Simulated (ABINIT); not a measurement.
# YHSe (P-6m2) in ABINIT: reference runs, part 2 of 2

ABINIT 10.8.3 (patched build). Earlier steps stand in the parts before.

## 3. Single point, PBE

run.py

```python
import json, os
import numpy as np
from ase.units import GPa
from ase.calculators.abinit import Abinit, AbinitProfile
from ase.io import read

atoms = read('YHSe.xyz')

profile = AbinitProfile(command='abinit', pp_paths=[os.path.abspath('pseudos')])
params = dict(
    pps='pawxml', xc='PBE',
    ecut=680.2847,
    pawecutdg=1278.9352,
    kptopt=1,
    ngkpt=[8, 8, 7],
    nshiftk=1,
    shiftk=[0.0, 0.0, 0.0],
    ixc=11,
    nband=13,
    occopt=3,
    tsmear=0.05,
    nstep=100,
    tolvrs=1e-09,
    prtwf=0,
    prtden=0,
)

atoms.calc = Abinit(profile=profile, directory='run', **params)
energy = atoms.get_potential_energy()
forces = atoms.get_forces()
stress = atoms.get_stress()
print(f'energy {energy:.6f} eV')
print('forces (eV/A)')
print(np.round(forces, 5))
print('stress (GPa, Voigt, tension positive)', np.round(stress / GPa, 4))
json.dump(dict(energy=energy, forces=forces.tolist(), stress=stress.tolist(), cell=atoms.cell.tolist(), frac=atoms.get_scaled_positions(wrap=False).tolist()), open('results.json', 'w'))
```

YHSe.xyz

```xyz
3
Lattice="3.8409313358 0.0000000000 0.0000000000 -1.9204656679 3.3263441110 0.0000000000 0.0000000000 0.0000000000 3.9155495600" Properties=species:S:1:pos:R:3 pbc="T T T"
Y      0.0000000000      0.0000000000      0.0000000000
Se     1.9204656681      1.1087813702      1.9577747800
H     -0.0000000002      2.2175627408      0.0000000000
```

Potentials or basis: JTH PAW PBE v2.0.

Launch:

```bash
python run.py
```

Output:

```text
energy -1334.300696 eV
forces (eV/A)
[[-0.  0. -0.]
 [ 0.  0. -0.]
 [-0. -0. -0.]]
stress (GPa, Voigt, tension positive) [-0.1949 -0.1949 -0.0785  0.      0.      0.    ]
```

abinit.in:

```text
ecut 680.2847 eV
ixc 11
kptopt 1
natom 3
nband 13
ngkpt
8 8 7
nshiftk 1
nsppol 1
nstep 100
occopt 3
pawecutdg 1278.9352 eV
prtden 0
prtwf 0
shiftk
0.0 0.0 0.0
tolvrs 1e-09
tsmear 0.05 eV
#Definition of the unit cell
acell
1.00000000000000 1.00000000000000 1.00000000000000 Angstrom
rprim
3.84093133580000 0.00000000000000 0.00000000000000
-1.92046566790000 3.32634411100000 0.00000000000000
0.00000000000000 0.00000000000000 3.91554956000000
chkprim 0 # Allow non-primitive cells
#Definition of the atom types
ntypat 3
znucl 1 34 39
#Enumerate different atomic species
typat
 3 2 1
pseudos "./pseudos/H.GGA_PBE-JTH.xml,
./pseudos/Se.GGA_PBE-JTH.xml,
./pseudos/Y.GGA_PBE-JTH.xml"
#Definition of the atoms
xcart
0.00000000000000 0.00000000000000 0.00000000000000
3.62915414678144 2.09529312310821 3.69965815027064
-0.00000000037795 4.19058624697230 0.00000000000000
chkexit 1 # abinit.exit file in the running directory terminates after the current SCF
```

abinit.abo:

```text
.Version 10.8.3 of ABINIT
 Symmetries : space group P-6 m 2 (#187); Bravais hP (primitive hexag.)
================================================================================
 Values of the parameters that define the memory need of the present run
     intxc =       0    ionmov =       0      iscf =      17    lmnmax =      18
     lnmax =       6     mgfft =      36  mpssoang =       3    mqgrid =    3001
     natom =       3  nloc_mem =       2    nspden =       1   nspinor =       1
    nsppol =       1      nsym =      12    n1xccc =       1    ntypat =       3
    occopt =       3   xclevel =       2
       mpw =        2039          nfft =       46656          nkpt =          40
 PAW method is used; the additional fine FFT grid is defined by:
   mgfftf=        48    nfftf =    110592
================================================================================
================================================================================

--------------------------------------------------------------------------------
------------- Echo of variables that govern the present computation ------------
--------------------------------------------------------------------------------
 -outvars: echo values of preprocessed input variables --------
            acell      1.8897261259E+00  1.8897261259E+00  1.8897261259E+00 Bohr
              amu      1.00794000E+00  7.89600000E+01  8.89058500E+01
          chkexit           1
          chkprim           0
             ecut      2.50000016E+01 Hartree
              ixc          11
         kptrlatt        8    0    0      0    8    0      0    0    7
          kptrlen      5.17952141E+01
            natom           3
            nband          13
            ngfft          36      36      36
          ngfftdg          48      48      48
             nkpt          40
            nstep         100
             nsym          12
           ntypat           3
           occopt           3
        pawecutdg      4.70000017E+01 Hartree
         pawxcdev           0
           prtden           0
            prtwf           0
            rprim      3.8409313358E+00  0.0000000000E+00  0.0000000000E+00
                      -1.9204656679E+00  3.3263441110E+00  0.0000000000E+00
                       0.0000000000E+00  0.0000000000E+00  3.9155495600E+00
          spgroup         187
           tolvrs      1.00000000E-09
           tsmear      1.83746611E-03 Hartree
            typat      3  2  1
           useylm           1
           xangst      0.0000000000E+00  0.0000000000E+00  0.0000000000E+00
                       1.9204656679E+00  1.1087813703E+00  1.9577747800E+00
                       3.9893227185E-16  2.2175627407E+00  0.0000000000E+00
            xcart      0.0000000000E+00  0.0000000000E+00  0.0000000000E+00
                       3.6291541465E+00  2.0952931234E+00  3.6996581504E+00
                       7.5387273659E-16  4.1905862469E+00  0.0000000000E+00
             xred      0.0000000000E+00  0.0000000000E+00  0.0000000000E+00
                       6.6666666667E-01  3.3333333333E-01  5.0000000000E-01
[... 154 lines left out ...]
    3     -0.00000000000000    -0.00000000000000    -0.00000000000000
 frms,max,avg= 1.1658595E-29 2.4731614E-29   0.000E+00  0.000E+00  0.000E+00 h/b

 cartesian forces (eV/Angstrom) at end:
    1     -0.00000000000000     0.00000000000000    -0.00000000000000
    2      0.00000000000000     0.00000000000000    -0.00000000000000
    3     -0.00000000000000    -0.00000000000000    -0.00000000000000
 frms,max,avg= 5.9950905E-28 1.2717507E-27   0.000E+00  0.000E+00  0.000E+00 e/A
 length scales=  1.889726125908  1.889726125908  1.889726125908 bohr
              =  1.000000000000  1.000000000000  1.000000000000 angstroms
 Fermi (or HOMO) energy (hartree) =   0.22913   Average Vxc (hartree)=  -0.38575
 Eigenvalues (hartree) for nkpt=  40  k points:
 kpt#   1, nband= 13, wtk=  0.00223, kpt=  0.0000  0.0000  0.0000 (reduced coord)
  -1.34481   -0.60944   -0.60565   -0.60565   -0.27964    0.07172    0.14268    0.14794
   0.14794    0.25775    0.34458    0.34465    0.35205
      occupation numbers for kpt#   1
   2.00000    2.00000    2.00000    2.00000    2.00000    2.00000    2.00000    2.00000
   2.00000    0.00000    0.00000    0.00000    0.00000
 prteigrs : prtvol=0 or 1, do not print more k-points.

--- !EnergyTerms
iteration_state     : {dtset: 1, }
comment             : Components of total free energy in Hartree
kinetic             :  1.47971435444539E+01
hartree             :  7.45997737789380E+00
xc                  : -1.46895474777952E+01
Ewald energy        : -4.03324893676080E+01
psp_core            :  2.48341679512106E+00
local_psp           : -3.21032544702411E+01
PAW spherical_terms :  1.33501074325388E+01
internal            : -4.90346461656367E+01
'-kT*entropy'       : -4.81424250172330E-11
total_energy        : -4.90346461656849E+01
total_energy_eV     : -1.33430069624946E+03
...

--- !EnergyTermsDC
iteration_state     : {dtset: 1, }
comment             : '"Double-counting" decomposition of free energy'
band_energy         : -6.06097263870287E+00
Ewald energy        : -4.03324893676080E+01
psp_core            :  2.48341679512106E+00
xc_dc               : -1.05259973581001E+01
PAW spherical_terms :  5.40140018570866E+00
internal            : -4.90346423835812E+01
'-kT*entropy'       : -4.81424250172330E-11
total_energy_dc     : -4.90346423836293E+01
total_energy_dc_eV  : -1.33430059333449E+03
...

--- !EnergyTermsWithPAWCore
iteration_state     : {dtset: 1, }
comment             : 'Components of total free energy, including PAW core contributions'
Total energy        : -5.81619704043726E+03
Total energy DC     : -5.81619703665520E+03
Total energy (eV)   : -1.58266784150070E+05
Total energy DC (eV): -1.58266784047155E+05
...

 Cartesian components of stress tensor (hartree/bohr^3)
  sigma(1 1)= -6.62379884E-06  sigma(3 2)=  0.00000000E+00
  sigma(2 2)= -6.62379886E-06  sigma(3 1)=  0.00000000E+00
  sigma(3 3)= -2.66780859E-06  sigma(2 1)=  0.00000000E+00

-Cartesian components of stress tensor (GPa)         [Pressure=  1.5608E-01 GPa]
- sigma(1 1)= -1.94878890E-01  sigma(3 2)=  0.00000000E+00
- sigma(2 2)= -1.94878891E-01  sigma(3 1)=  0.00000000E+00
- sigma(3 3)= -7.84896386E-02  sigma(2 1)=  0.00000000E+00

== END DATASET(S) ==============================================================
================================================================================

 -outvars: echo values of variables after computation  --------
            acell      1.8897261259E+00  1.8897261259E+00  1.8897261259E+00 Bohr
           etotal     -4.9034642384E+01
            fcart     -1.2365807175E-29  7.1394021015E-30 -0.0000000000E+00
                       2.4731614351E-29  7.1394021015E-30 -0.0000000000E+00
                      -1.2365807175E-29 -1.4278804203E-29 -0.0000000000E+00
            rprim      3.8409313358E+00  0.0000000000E+00  0.0000000000E+00
                      -1.9204656679E+00  3.3263441110E+00  0.0000000000E+00
                       0.0000000000E+00  0.0000000000E+00  3.9155495600E+00
           strten     -6.6237988369E-06 -6.6237988612E-06 -2.6678085925E-06
                       0.0000000000E+00  0.0000000000E+00  0.0000000000E+00
           xangst      0.0000000000E+00  0.0000000000E+00  0.0000000000E+00
                       1.9204656679E+00  1.1087813703E+00  1.9577747800E+00
                       3.9893227185E-16  2.2175627407E+00  0.0000000000E+00
             xred      0.0000000000E+00  0.0000000000E+00  0.0000000000E+00
                       6.6666666667E-01  3.3333333333E-01  5.0000000000E-01
                       3.3333333333E-01  6.6666666667E-01  0.0000000000E+00
 Calculation completed.
```

It took 29 s on 1 thread of Arm Neoverse V2, shared host; peak memory 0.14 GiB.

Results:

* Free energy: -1334.3006 eV
* Pressure: 0.2 GPa
* Band gap on the k mesh: 1.59 eV, indirect (least direct gap 1.99 eV)
* Valence electrons inside the program's atomic spheres: Y 8.04; Se 4.03; H 0.46

Stress tensor (GPa, compression positive):
```
0.19 0.00 0.00
0.00 0.19 0.00
0.00 0.00 0.08
```

Levels at points of the mesh, in eV from the valence-band top:
```tsv
k point	band 6	band 7	band 8	band 9	band 10	band 11	band 12	band 13
(0.00, 0.00, 0.00)	-3.47	-1.54	-1.40	-1.40	1.59	3.95	3.96	4.16
(0.50, 0.00, 0.00)	-5.13	-2.22	-2.01	-1.31	2.84	3.50	4.48	4.65
```

Caveat: an odd mesh through Γ misses points on the zone boundary, where band edges often lie.

## 4. Single point, PBE (atoms moved at random, drawn with an rms of 0.05 Å)

run.abi

```
# Pseudopotentials
pp_dirpath "./"
pseudos "Y.GGA_PBE-JTH.xml, Se.GGA_PBE-JTH.xml, H.GGA_PBE-JTH.xml"

# Structure
acell 3*1.0
rprim
     7.2583082882     0.0000000000     0.0000000000
    -3.6291541441     6.2858793661     0.0000000000
     0.0000000000     0.0000000000     7.3993162958
ntypat 3
znucl 39 34 1
natom 3
typat 1 2 3
xcart
     0.0432558882    -0.0654297183     0.1176121325
     3.6184517685     2.0675074399     3.6494019916
    -0.0059336670     4.1887402908    -0.0963760948
chkprim 0
chksymtnons 0
tolsym 1.0e-6

# Plane-wave basis
ecut 25.0
pawecutdg 47.0

# k points
kptopt 1
ngkpt 8 8 7
nshiftk 1
shiftk 0.0 0.0 0.0

# Exchange and correlation
ixc 11

# Bands and occupations
nband 13
occopt 3
tsmear 0.05 eV

# SCF cycle
nstep 100
tolvrs 1.0e-9

# Output
iomode 3
prtwf 0
prtden 0
prteig 0
prtebands 0
enunit 2
```

Potentials or basis: JTH PAW PBE v2.0.

Launch:

```bash
abinit run.abi > log 2>&1
```

run.abo:

```text
.Version 10.8.3 of ABINIT
 Symmetries : space group P1 (#  1); Bravais aP (primitive triclinic)
================================================================================
 Values of the parameters that define the memory need of the present run
     intxc =       0    ionmov =       0      iscf =      17    lmnmax =      18
     lnmax =       6     mgfft =      36  mpssoang =       3    mqgrid =    3001
     natom =       3  nloc_mem =       2    nspden =       1   nspinor =       1
    nsppol =       1      nsym =       1    n1xccc =       1    ntypat =       3
    occopt =       3   xclevel =       2
       mpw =        2039          nfft =       46656          nkpt =         226
 PAW method is used; the additional fine FFT grid is defined by:
   mgfftf=        48    nfftf =    110592
================================================================================
================================================================================

[... 280 lines left out ...]
================================================================================

 -outvars: echo values of variables after computation  --------
            acell      1.0000000000E+00  1.0000000000E+00  1.0000000000E+00 Bohr
           etotal     -4.9033513586E+01
            fcart     -4.0241662190E-03  3.5873489374E-03 -1.0550402813E-02
                       2.3749401125E-03 -1.3635855513E-03  8.4722845006E-03
                       1.6492261065E-03 -2.2237633862E-03  2.0781183121E-03
            rprim      7.2583082882E+00  0.0000000000E+00  0.0000000000E+00
                      -3.6291541441E+00  6.2858793661E+00  0.0000000000E+00
                       0.0000000000E+00  0.0000000000E+00  7.3993162958E+00
           strten     -1.8361995440E-05 -1.4831220676E-05 -1.7877189963E-05
                       2.2336860491E-06 -3.7366136271E-06  9.6787878640E-07
           xangst      2.2890030257E-02 -3.4623915817E-02  6.2237660202E-02
                       1.9148022133E+00  1.0940778198E+00  1.9311803661E+00
                      -3.1399613514E-03  2.2165859028E+00 -5.1000033009E-02
             xred      7.5499999573E-04 -1.0408999997E-02  1.5894999997E-02
                       6.6298199999E-01  3.2891299999E-01  4.9320800000E-01
                       3.3236900000E-01  6.6637300000E-01 -1.3025000006E-02
 Calculation completed.
```

Run time: 2.5 min. Hardware: 1 thread of Arm Neoverse V2, shared host; peak memory 0.32 GiB.

Results:

* Free energy: -1334.2699 eV
* Pressure: 0.5 GPa
* Largest force: 0.609 eV/Å
* Band gap on the k mesh: 1.62 eV, indirect (least direct gap 2.01 eV)
* Valence electrons inside the program's atomic spheres: Y 8.04; Se 4.03; H 0.46

Forces on the atoms (eV/Å):
```
Y   -0.207  0.184 -0.543
Se   0.122 -0.070  0.436
H    0.085 -0.114  0.107
```

Caveat: an odd mesh through Γ misses points on the zone boundary, where band edges often lie.
